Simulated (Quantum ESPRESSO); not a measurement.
# NbRh (P4/mmm) in Quantum ESPRESSO: notebook

Aim: see how the results for NbRh move with the level of theory and the settings. Levels: PBEsol, LDA. Tasks: band structure, single point, equation of state.

Program: Quantum ESPRESSO 7.5. These are calculated values, not measurements. Logs are shortened: lines on timing, memory, paths and dates and some standing lists are left out, and cuts for length are marked.

## 1. Starting point

The structure is tetragonal, space group P4/mmm (No. 123). Conventional cell: a = 2.842 Å, b = 2.842 Å, c = 3.809 Å, α = 90.00°, β = 90.00°, γ = 90.00°. Around Rh (site symmetry 4/mmm) lie 8 Nb at 2.77 Å and 4 Rh at 2.84 Å. Nb (site symmetry 4/mmm) is surrounded by 8 Rh at 2.77 Å and 4 Nb at 2.84 Å.

## 2. Band structure, PBEsol

Contents of pw.in:

```
&CONTROL
  calculation = 'scf'
  prefix = 'pwscf'
  outdir = './tmp'
  pseudo_dir = './pseudo'
  tprnfor = .true.
  tstress = .true.
  disk_io = 'low'
/
&SYSTEM
  ibrav = 0
  celldm(1) = 8
  nat = 2
  ntyp = 2
  ecutwfc = 45
  ecutrho = 360
  nbnd = 21
  occupations = 'smearing'
  smearing = 'fd'
  degauss = 0.00367493
/
&ELECTRONS
  conv_thr = 4d-10
  electron_maxstep = 120
  mixing_beta = 0.5
/
ATOMIC_SPECIES
Rh   102.9055 rh_pbesol_v1.4.uspp.F.UPF
Nb    92.9064 nb_pbesol_v1.uspp.F.UPF
CELL_PARAMETERS alat
  0.6713252057733   0.0000000000000   0.0000000000000
  0.0000000000000   0.6713252057733   0.0000000000000
  0.0000000000000   0.0000000000000   0.8997458510874
ATOMIC_POSITIONS crystal
Rh     0.5000000000    0.5000000000    0.5000000000
Nb     0.0000000000    0.0000000000    0.0000000000
K_POINTS automatic
9 9 7 0 0 0
```

Contents of bands.in:

```
&CONTROL
  calculation = 'bands'
  prefix = 'pwscf'
  outdir = './tmp'
  pseudo_dir = './pseudo'
  disk_io = 'low'
  verbosity = 'high'
/
&SYSTEM
  ibrav = 0
  celldm(1) = 8
  nat = 2
  ntyp = 2
  ecutwfc = 45
  ecutrho = 360
  nbnd = 21
  occupations = 'smearing'
  smearing = 'fd'
  degauss = 0.00367493
/
&ELECTRONS
  conv_thr = 1d-08
  electron_maxstep = 120
  mixing_beta = 0.5
  diago_full_acc = .true.
  startingwfc = 'random'
/
ATOMIC_SPECIES
Rh   102.9055 rh_pbesol_v1.4.uspp.F.UPF
Nb    92.9064 nb_pbesol_v1.uspp.F.UPF
CELL_PARAMETERS alat
  0.6713252057733   0.0000000000000   0.0000000000000
  0.0000000000000   0.6713252057733   0.0000000000000
  0.0000000000000   0.0000000000000   0.8997458510874
ATOMIC_POSITIONS crystal
Rh     0.5000000000    0.5000000000    0.5000000000
Nb     0.0000000000    0.0000000000    0.0000000000
K_POINTS crystal
60
 0.0000000000  0.0000000000  0.0000000000 1
 0.0000000000  0.0833333333  0.0000000000 1
 0.0000000000  0.1666666667  0.0000000000 1
 0.0000000000  0.2500000000  0.0000000000 1
 0.0000000000  0.3333333333  0.0000000000 1
 0.0000000000  0.4166666667  0.0000000000 1
 0.0000000000  0.5000000000  0.0000000000 1
 0.0833333333  0.5000000000  0.0000000000 1
 0.1666666667  0.5000000000  0.0000000000 1
 0.2500000000  0.5000000000  0.0000000000 1
 0.3333333333  0.5000000000  0.0000000000 1
 0.4166666667  0.5000000000  0.0000000000 1
 0.5000000000  0.5000000000  0.0000000000 1
 0.4444444444  0.4444444444  0.0000000000 1
 0.3888888889  0.3888888889  0.0000000000 1
 0.3333333333  0.3333333333  0.0000000000 1
 0.2777777778  0.2777777778  0.0000000000 1
 0.2222222222  0.2222222222  0.0000000000 1
 0.1666666667  0.1666666667  0.0000000000 1
 0.1111111111  0.1111111111  0.0000000000 1
 0.0555555556  0.0555555556  0.0000000000 1
 0.0000000000  0.0000000000  0.0000000000 1
 0.0000000000  0.0000000000  0.1250000000 1
 0.0000000000  0.0000000000  0.2500000000 1
 0.0000000000  0.0000000000  0.3750000000 1
 0.0000000000  0.0000000000  0.5000000000 1
 0.0000000000  0.0833333333  0.5000000000 1
 0.0000000000  0.1666666667  0.5000000000 1
 0.0000000000  0.2500000000  0.5000000000 1
 0.0000000000  0.3333333333  0.5000000000 1
 0.0000000000  0.4166666667  0.5000000000 1
 0.0000000000  0.5000000000  0.5000000000 1
 0.0833333333  0.5000000000  0.5000000000 1
 0.1666666667  0.5000000000  0.5000000000 1
 0.2500000000  0.5000000000  0.5000000000 1
 0.3333333333  0.5000000000  0.5000000000 1
 0.4166666667  0.5000000000  0.5000000000 1
 0.5000000000  0.5000000000  0.5000000000 1
 0.4500000000  0.4500000000  0.5000000000 1
 0.4000000000  0.4000000000  0.5000000000 1
 0.3500000000  0.3500000000  0.5000000000 1
 0.3000000000  0.3000000000  0.5000000000 1
 0.2500000000  0.2500000000  0.5000000000 1
 0.2000000000  0.2000000000  0.5000000000 1
 0.1500000000  0.1500000000  0.5000000000 1
 0.1000000000  0.1000000000  0.5000000000 1
 0.0500000000  0.0500000000  0.5000000000 1
 0.0000000000  0.0000000000  0.5000000000 1
 0.0000000000  0.5000000000  0.0000000000 1
 0.0000000000  0.5000000000  0.1000000000 1
 0.0000000000  0.5000000000  0.2000000000 1
 0.0000000000  0.5000000000  0.3000000000 1
 0.0000000000  0.5000000000  0.4000000000 1
 0.0000000000  0.5000000000  0.5000000000 1
 0.5000000000  0.5000000000  0.0000000000 1
 0.5000000000  0.5000000000  0.1000000000 1
 0.5000000000  0.5000000000  0.2000000000 1
 0.5000000000  0.5000000000  0.3000000000 1
 0.5000000000  0.5000000000  0.4000000000 1
 0.5000000000  0.5000000000  0.5000000000 1
```

Potentials or basis: GBRV 1.5 PBEsol.

Launch:

```sh
$ OMP_NUM_THREADS=1 mpirun -n 2 pw.x -nk 2 -in pw.in > pw.out
$ OMP_NUM_THREADS=1 mpirun -n 2 pw.x -nk 2 -in bands.in > bands.out
```

pw.out:

```text
This program is part of the open-source Quantum ESPRESSO suite
     for quantum simulation of materials; please cite
         "P. Giannozzi et al., J. Phys.:Condens. Matter 21 395502 (2009);
         "P. Giannozzi et al., J. Phys.:Condens. Matter 29 465901 (2017);
         "P. Giannozzi et al., J. Chem. Phys. 152 154105 (2020);
     in publications or presentations arising from this work. More details at

     Message from routine setup:
     using ibrav=0 with symmetry is DISCOURAGED, use correct ibrav instead

     K-points division:     npool     =       2
     Subspace diagonalization in iterative solution of the eigenvalue problem:
     a serial algorithm will be used

     G-vector sticks info
     --------------------
     sticks:   dense  smooth     PW     G-vecs:    dense   smooth      PW
     Sum         829     421    137                23927     8515    1513

     Using Slab Decomposition

     bravais-lattice index     =            0
     lattice parameter (alat)  =       8.0000  a.u.
     unit-cell volume          =     207.6136 (a.u.)^3
     number of atoms/cell      =            2
     number of atomic types    =            2
     number of electrons       =        28.00
     number of Kohn-Sham states=           21
     kinetic-energy cutoff     =      45.0000  Ry
     charge density cutoff     =     360.0000  Ry
     scf convergence threshold =      4.0E-10
     mixing beta               =       0.5000
     number of iterations used =            8  plain     mixing
     Exchange-correlation= SLA  PW   PSX  PSC
                           (   1   4  10   8   0   0   0)

     celldm(1)=   8.000000  celldm(2)=   0.000000  celldm(3)=   0.000000
     celldm(4)=   0.000000  celldm(5)=   0.000000  celldm(6)=   0.000000

     crystal axes: (cart. coord. in units of alat)
               a(1) = (   0.671325   0.000000   0.000000 )
               a(2) = (   0.000000   0.671325   0.000000 )
               a(3) = (   0.000000   0.000000   0.899746 )

     reciprocal axes: (cart. coord. in units 2 pi/alat)
               b(1) = (  1.489591  0.000000  0.000000 )
               b(2) = (  0.000000  1.489591  0.000000 )
               b(3) = (  0.000000  0.000000  1.111425 )

     PseudoPot. # 1 for Rh read from file:
     rh_pbesol_v1.4.uspp.F.UPF
     Pseudo is Ultrasoft + core correction, Zval = 15.0
     Generated by new atomic code, or converted to UPF format
     Using radial grid of  969 points,  7 beta functions with:
                l(1) =   0
                l(2) =   0
                l(3) =   1
                l(4) =   1
                l(5) =   2
                l(6) =   2
                l(7) =   2
     Q(r) pseudized with  8 coefficients,  rinner =    1.200   1.200   1.200
                                                       1.200   1.200

     PseudoPot. # 2 for Nb read from file:
     nb_pbesol_v1.uspp.F.UPF
     Pseudo is Ultrasoft + core correction, Zval = 13.0
     Generated by new atomic code, or converted to UPF format
     Using radial grid of  887 points,  6 beta functions with:
                l(1) =   0
                l(2) =   0
                l(3) =   1
                l(4) =   1
                l(5) =   2
                l(6) =   2
     Q(r) pseudized with  6 coefficients,  rinner =    1.000   1.000   1.000
                                                       1.000   1.000

     atomic species   valence    mass     pseudopotential
     Rh               15.00   102.90550     Rh( 1.00)
     Nb               13.00    92.90640     Nb( 1.00)

     16 Sym. Ops., with inversion, found

   Cartesian axes

     site n.     atom                  positions (alat units)
         1        Rh     tau(   1) = (   0.3356626   0.3356626   0.4498729  )
         2        Nb     tau(   2) = (   0.0000000   0.0000000   0.0000000  )

     number of k points=    60  Fermi-Dirac smearing, width (Ry)=  0.0037
                       cart. coord. in units 2pi/alat
        k(    1) = (   0.0000000   0.0000000   0.0000000), wk =   0.0035273
        k(    2) = (   0.0000000   0.0000000   0.1587750), wk =   0.0070547
        k(    3) = (   0.0000000   0.0000000   0.3175500), wk =   0.0070547
        k(    4) = (   0.0000000   0.0000000   0.4763250), wk =   0.0070547
        k(    5) = (   0.0000000   0.1655101   0.0000000), wk =   0.0141093
        k(    6) = (   0.0000000   0.1655101   0.1587750), wk =   0.0282187
[... 52 lines left out ...]
        k(   59) = (   0.6620405   0.6620405   0.3175500), wk =   0.0282187
        k(   60) = (   0.6620405   0.6620405   0.4763250), wk =   0.0282187

     Dense  grid:    23927 G-vectors     FFT dimensions: (  36,  36,  45)

     Smooth grid:     8515 G-vectors     FFT dimensions: (  24,  24,  32)

     Initial potential from superposition of free atoms

     starting charge      27.4974, renormalised to      28.0000

     negative rho (up, down):  5.246E-02 0.000E+00
     Starting wfcs are   25 randomized atomic wfcs

     Self-consistent Calculation

     iteration #  1     ecut=    45.00 Ry     beta= 0.50
     Davidson diagonalization with overlap
     ethr =  1.00E-02,  avg # of iterations =  3.9

     negative rho (up, down):  5.458E-02 0.000E+00

     total energy              =    -289.06446749 Ry
     estimated scf accuracy    <       0.46455204 Ry

     iteration #  2     ecut=    45.00 Ry     beta= 0.50
     Davidson diagonalization with overlap
     ethr =  1.66E-03,  avg # of iterations =  2.0

     negative rho (up, down):  5.525E-02 0.000E+00

     total energy              =    -289.15078314 Ry
     estimated scf accuracy    <       0.00662048 Ry

     iteration #  3     ecut=    45.00 Ry     beta= 0.50
     Davidson diagonalization with overlap
     ethr =  2.36E-05,  avg # of iterations =  4.9

     negative rho (up, down):  5.558E-02 0.000E+00

     total energy              =    -289.15135294 Ry
     estimated scf accuracy    <       0.00124814 Ry

     iteration #  4     ecut=    45.00 Ry     beta= 0.50
     Davidson diagonalization with overlap
     ethr =  4.46E-06,  avg # of iterations =  2.4
[... 28 lines left out ...]
     negative rho (up, down):  5.568E-02 0.000E+00

     total energy              =    -289.15154735 Ry
     estimated scf accuracy    <       0.00000005 Ry

     iteration #  8     ecut=    45.00 Ry     beta= 0.50
     Davidson diagonalization with overlap
     ethr =  1.76E-10,  avg # of iterations =  1.7

     negative rho (up, down):  5.568E-02 0.000E+00

     total energy              =    -289.15154736 Ry
     estimated scf accuracy    <          1.8E-09 Ry

     iteration #  9     ecut=    45.00 Ry     beta= 0.50
     Davidson diagonalization with overlap
     ethr =  6.60E-12,  avg # of iterations =  2.1

     negative rho (up, down):  5.568E-02 0.000E+00

     End of self-consistent calculation

          k = 0.0000 0.0000 0.0000 (  1051 PWs)   bands (ev):

   -34.5736 -26.2190 -26.0237 -26.0237 -10.6754 -10.1449 -10.1449  13.0464
    14.6616  15.1466  17.9184  17.9184  19.2537  19.4971  21.3974  24.3761
    24.3761  24.6054  24.6396  32.2176  32.2176

          k = 0.0000 0.0000 0.1588 (  1051 PWs)   bands (ev):

   -34.5744 -26.2166 -26.0235 -26.0235 -10.6951 -10.1462 -10.1462  13.3469
    14.8388  15.2667  18.0271  18.0271  19.0112  19.5276  21.0694  23.9043
    23.9043  23.9172  24.5379  33.0220  33.0220

          k = 0.0000 0.0000 0.3175 (  1059 PWs)   bands (ev):

   -34.5761 -26.2112 -26.0229 -26.0229 -10.7392 -10.1493 -10.1493  14.1674
    15.2895  15.5965  18.3118  18.3118  18.4217  19.5986  20.1084  22.5603
    22.9594  22.9594  24.3850  34.9490  34.9490

          k = 0.0000 0.0000 0.4763 (  1056 PWs)   bands (ev):

   -34.5775 -26.2069 -26.0224 -26.0224 -10.7743 -10.1518 -10.1518  15.1331
    15.7324  15.9827  17.8406  18.6040  18.6040  18.9330  19.6583  21.6289
    22.2353  22.2353  24.2609  36.0502  37.1848

          k = 0.0000 0.1655 0.0000 (  1055 PWs)   bands (ev):

   -34.5607 -26.2156 -26.0498 -26.0213 -10.6664 -10.2705 -10.1350  13.3678
    14.8752  15.3729  17.7744  18.0101  19.3465  19.4233  21.3919  22.4308
    24.0684  24.2405  26.8110  31.0992  33.0642
[... 309 lines left out ...]
   -34.3533 -26.2226 -26.2223 -26.1675 -10.9738 -10.9691 -10.4790  14.7283
    14.8863  15.3241  15.3805  20.3258  21.4169  22.9931  23.5518  23.6134
    23.9162  24.0204  26.3563  31.8121  32.5586

          k = 0.6620 0.6620 0.1588 (  1050 PWs)   bands (ev):

   -34.3527 -26.2221 -26.2220 -26.1690 -10.9767 -10.9729 -10.4905  14.9614
    15.0753  15.5064  15.5880  20.2254  21.0939  21.3861  22.0280  23.7840
    25.1644  25.4421  26.8810  30.6037  32.6629

          k = 0.6620 0.6620 0.3175 (  1055 PWs)   bands (ev):

   -34.3514 -26.2211 -26.2208 -26.1726 -10.9833 -10.9812 -10.5163  15.5351
    15.6406  16.0351  16.1635  19.5789  19.6717  20.2308  20.9912  23.4056
    25.5800  27.4103  28.5601  29.4586  31.7790

          k = 0.6620 0.6620 0.4763 (  1062 PWs)   bands (ev):

   -34.3504 -26.2204 -26.2198 -26.1755 -10.9886 -10.9879 -10.5370  16.0558
    16.4564  16.7968  16.9107  18.3412  18.4405  19.1741  20.7761  22.9967
    25.6626  28.6712  29.3060  30.4503  30.6901

     the Fermi energy is    20.1729 ev

!    total energy              =    -289.15154736 Ry
     estimated scf accuracy    <          4.2E-11 Ry
     smearing contrib. (-TS)   =      -0.00090016 Ry
     internal energy E=F+TS    =    -289.15064720 Ry

     The total energy is F=E-TS. E is the sum of the following terms:
     one-electron contribution =     -40.59923478 Ry
     hartree contribution      =      41.12584601 Ry
     xc contribution           =     -48.14801259 Ry
     ewald contribution        =    -241.52924585 Ry

     convergence has been achieved in   9 iterations

     negative rho (up, down):  5.568E-02 0.000E+00

     Forces acting on atoms (cartesian axes, Ry/au):

     atom    1 type  1   force =     0.00000000    0.00000000    0.00000000
     atom    2 type  2   force =     0.00000000    0.00000000    0.00000000

     Total force =     0.000000     Total SCF correction =     0.000000

     Computing stress (Cartesian axis) and pressure

     negative rho (up, down):  5.568E-02 0.000E+00
          total   stress  (Ry/bohr**3)                   (kbar)     P=      -12.85
  -0.00016534   0.00000000   0.00000000          -24.32        0.00        0.00
   0.00000000  -0.00016534   0.00000000            0.00      -24.32        0.00
   0.00000000   0.00000000   0.00006870            0.00        0.00       10.11

=------------------------------------------------------------------------------=
   JOB DONE.
=------------------------------------------------------------------------------=
```

Wall time 18 s (2 MPI ranks of Arm Neoverse V2, shared host); peak memory 0.3 GiB.

What came out:

```yaml
Free_energy: -3934.1072 eV
Pressure: -1.3 GPa
Band_gap_on_the_k_mesh: none (metal or under the smearing width)
```

Stress tensor (GPa, compression positive):
```
-2.43  0.00  0.00
 0.00 -2.43  0.00
 0.00  0.00  1.01
```

Levels at the corners of the path, in eV from the Fermi level:
```tsv
point	band 12	band 13	band 14	band 15	band 16	band 17
Γ	-2.25	-0.92	-0.68	1.22	4.20	4.20
X	-1.80	-1.58	-1.44	-1.29	1.26	2.58
M	0.55	1.41	3.36	3.36	3.74	3.74
Γ	-2.25	-0.92	-0.68	1.22	4.20	4.20
Z	-1.52	-1.52	-1.48	-0.51	1.33	1.95
R	-2.38	-0.39	1.03	1.06	1.62	3.23
A	-1.93	-1.93	-1.29	0.55	2.78	6.08
Z	-1.52	-1.52	-1.48	-0.51	1.33	1.95
X	-1.80	-1.58	-1.44	-1.29	1.26	2.58
R	-2.38	-0.39	1.03	1.06	1.62	3.23
M	0.55	1.41	3.36	3.36	3.74	3.74
A	-1.93	-1.93	-1.29	0.55	2.78	6.08
```

(Part 1 of 2 ends here.)
